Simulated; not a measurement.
**Charge transition levels of the Sn on the Mg site in MgO, term by term**

Level of theory: DFT PBE, scalar-relativistic, plane waves, PAW. Run with 420 eV cutoff, 2×2×2 k-mesh, shifted by half a step, Gaussian smearing of 0.01 eV, collinear spin in charge +1 alone.

Host crystal, relaxed:

```
Mg O
1.0
     0.00000    2.12679    2.12679
     2.12679    0.00000    2.12679
     2.12679    2.12679    0.00000
Mg O
1 1
Direct
  0.00000 0.00000 0.00000
  0.50000 0.50000 0.50000
```

The Sn on the Mg site was set at (0.000, 0.000, 0.000) of the host cell, in a supercell of 32 sites (308 Å³), relaxed at fixed cell in each charge q. The host's Kohn–Sham gap is 4.46 eV and its static dielectric constant 11.2 (mean). For each charge: the supercell's free energy over the neutral one with q electrons exchanged at the valence band top, F(q) − F(0) + qE_v; the image-charge term; and the term that aligns the potential far from the defect with the host's.

| q | F(q) − F(0) + qE_v (eV) | image charge (eV) | alignment (eV) |
| --- | --- | --- | --- |
| +2 | -8.385 | 1.101 | 1.062 |
| +1 | -3.932 | 0.275 | 0.665 |
| 0 | 0.000 | 0.000 | 0.000 |

**Question.** Add the terms and find the levels between neighbouring charges, ε(q/q′) = [A(q′) − A(q)]/(q − q′), with and without the two corrections.

**Answer.** A(q): -6.223 eV for +2, -2.992 eV for +1, 0.000 eV for 0.
```
  level corrected (eV over E_v) uncorrected (eV)
(+2/+1)                     3.23              4.45
 (+1/0)                     2.99              3.93
```

As a check, a point charge in a simple cubic cell of this volume has q²αe²/(2εL) = 0.270 q² eV (e² = 14.40 eV Å, α = 2.837, L = 6.75 Å); the shape of the real cell can change it somewhat. The term grows as q², so it pushes donor levels down and acceptor levels up. The program doubts the alignment for q = +2, +1, so levels beside it are uncertain by about that term.

**Question.** Which of these charges is lowest with the Fermi level at the valence band top, at mid-gap and at the conduction band bottom?

**Answer.** The line A(q) + qE_F that lies lowest gives the charge: +2 at E_F = 0.00 eV, +2 at E_F = 2.23 eV, 0 at E_F = 4.46 eV. The level (+2/+1) lies above (+1/0), so charge +1 is never the lowest: a negative-U pattern, with a direct (+2/0) level at 3.11 eV. Charges beyond those computed could lie lower near the band edges.

**Question.** The neutral defect forms at 6.44 eV with atoms taken from and returned to the elements. What are the formation energies at those three Fermi levels, and what share of sites would hold the defect at 1200 K with E_F at mid-gap, if the host still stood at that temperature?

**Answer.** E_f = E_f(0) + A(q) + qE_F = 0.22, 4.68, 6.44 eV. In the dilute limit the share is exp(−E_f/k_BT) = exp(−4.681/0.1034) = 2.2×10⁻²⁰, leaving out degeneracy and vibrational entropy. Both elements stand at their elemental potentials, a limit that the host or competing compounds often put out of reach. The small cell and the narrow Kohn–Sham gap leave errors of tenths of an eV or more, which change the share by orders of magnitude.

Time and hardware: 7 of the runs behind this (inputs of 2 to 32 atoms) took 2.4 to 39 s of wall time each (median 17 s), on 1 to 4 threads of Arm Neoverse V1 (where recorded). For example: PBE single point, 2.4 s on 4 threads; PBE relaxation (3 runs), 17 to 34 s each on 4 threads. This isn't a like-for-like benchmark. Some machines were shared, and the program was a development build.
